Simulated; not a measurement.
Clamped-ion strain scan in Si₂Mo

Method: DFT PBEsol, scalar-relativistic, plane waves, PAW. Settings: plane waves to 420 eV, k-mesh 20×20×20 (Γ-centred), Gaussian smearing 0.15 eV. No spin polarisation. Energies are free energies at this smearing, counted from the undisturbed cell; pressure is positive in compression.

The starting cell (relaxed at this level):

```
Si Mo
1.0
    -1.59504    1.59504    3.91069
     1.59504   -1.59504    3.91069
     1.59504    1.59504   -3.91069
Si Mo
2 1
Direct
  0.33506 0.33506 0.00000
  0.66494 0.66494 0.00000
  0.00000 0.00000 0.00000
```

The cell is strained by ε times the Voigt pattern (0, 0, 1, 0, 0, 0) (xx, yy, zz, yz, xz, xy; engineering shear) with fractional coordinates fixed. The cell is metallic on the mesh throughout.

| ε | ΔE (meV/atom) |
| --- | --- |
| -0.0600 | 93.4 |
| -0.0450 | 50.2 |
| -0.0300 | 21.3 |
| -0.0150 | 5.1 |
| 0.0000 | 0.0 |
| 0.0150 | 4.8 |
| 0.0300 | 18.1 |
| 0.0450 | 39.0 |
| 0.0525 | 51.9 |
| 0.0600 | 66.3 |

Predict the pressure (GPa) at each point.

```tsv
ε	pressure (GPa)
-0.0600	18.3
-0.0450	12.9
-0.0300	8.1
-0.0150	3.8
0.0000	0.0
0.0150	-3.4
0.0300	-6.5
0.0450	-9.1
0.0525	-10.4
0.0600	-11.5
```

Cost: 10 runs of about 3 core-minutes in all, on Intel Xeon Platinum 8488C (Sapphire Rapids) (shared hosts).